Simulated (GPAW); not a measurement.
Ta3Ru: relaxation of cell and atoms with PBEsol+D3

Ta3Ru:

```
Ta Ru
1.0
     0.00000    3.21829    3.21829
     3.21829    0.00000    3.21829
     3.21829    3.21829    0.00000
Ta Ru
3 1
Direct
  0.50000 0.50000 0.50000
  0.75000 0.75000 0.75000
  0.25000 0.25000 0.25000
  0.00000 0.00000 0.00000
```

The cell comes from a database or a generator and needn't be the stable form of this composition.

| Item | Value |
| --- | --- |
| Program | GPAW 26.7.0 |
| Task | relaxation of cell and atoms |
| Functional | PBEsol |
| Dispersion | D3 |
| Potentials or basis | PAW data sets generated in the run's folder for this functional |
| Cutoff | 600 eV |
| Basis | pw |
| k mesh | 7 × 7 × 7 |
| Occupations | fermi-dirac, width 0.05 eV |
| Spin | no spin polarisation |
| Maxiter | 150 |
| Optimizer | BFGS |
| Fmax | 0.02 eV/Å |
| Max steps | 60 |
| Convergence | density=1e-05 forces=0.0001 |

| Item | Value |
| --- | --- |
| Relaxed volume | 15.96 Å³/atom |
| Relaxed cell | a = 4.486 Å, b = 4.486 Å, c = 4.486 Å, α = 60.00°, β = 60.00°, γ = 60.00° |
| Space group after relaxing (to 0.05 Å) | Fm-3m (No. 225) |
| Energy gained by relaxing | 23.1 meV/atom |
| Ionic steps | 4 |
| Pressure after relaxing | 0.0 GPa |
| Band gap on the k mesh | none (metal or under the smearing width) |
| Dispersion energy per atom | -0.516 eV |

Step by step:
| step | energy change (eV) | largest force (eV/Å) | pressure (GPa) | volume (Å³) |
| --- | --- | --- | --- | --- |
| 1 | 0.0000 | 0.0000 | -10.11 | 66.67 |
| 2 | -0.0414 | 0.0000 | -7.68 | 65.92 |
| 3 | -0.0924 | 0.0000 | 0.42 | 63.72 |
| 4 | -0.0926 | 0.0000 | -0.01 | 63.82 |

Final structure:
```cif
data_structure
_symmetry_space_group_name_H-M 'P 1'
_symmetry_Int_Tables_number 1
_cell_length_a 4.4857
_cell_length_b 4.4857
_cell_length_c 4.4857
_cell_angle_alpha 60.000
_cell_angle_beta 60.000
_cell_angle_gamma 60.000
_cell_volume 63.82
loop_
_atom_site_label
_atom_site_type_symbol
_atom_site_fract_x
_atom_site_fract_y
_atom_site_fract_z
_atom_site_occupancy
Ta1 Ta 0.50000 0.50000 0.50000 1
Ta2 Ta 0.75000 0.75000 0.75000 1
Ta3 Ta 0.25000 0.25000 0.25000 1
Ru1 Ru 0.00000 0.00000 0.00000 1
```

Levels at points of the mesh, in eV from the Fermi level:
```tsv
k point	band 24	band 25	band 26	band 27	band 28	band 29	band 30	band 31
(0.00, 0.00, 0.00)	-1.93	-1.93	-0.22	-0.22	-0.22	0.98	0.98	4.67
```

It took 2.8 min on 1 thread of Arm Neoverse V2, on a shared host, peak memory 0.26 GiB.

Caveat: the real-space grid changes only in steps as the cell moves; pairwise dispersion overbinds metals, which lowers pressure and volume. Spin-orbit coupling is left out, which matters for the levels of Ta.
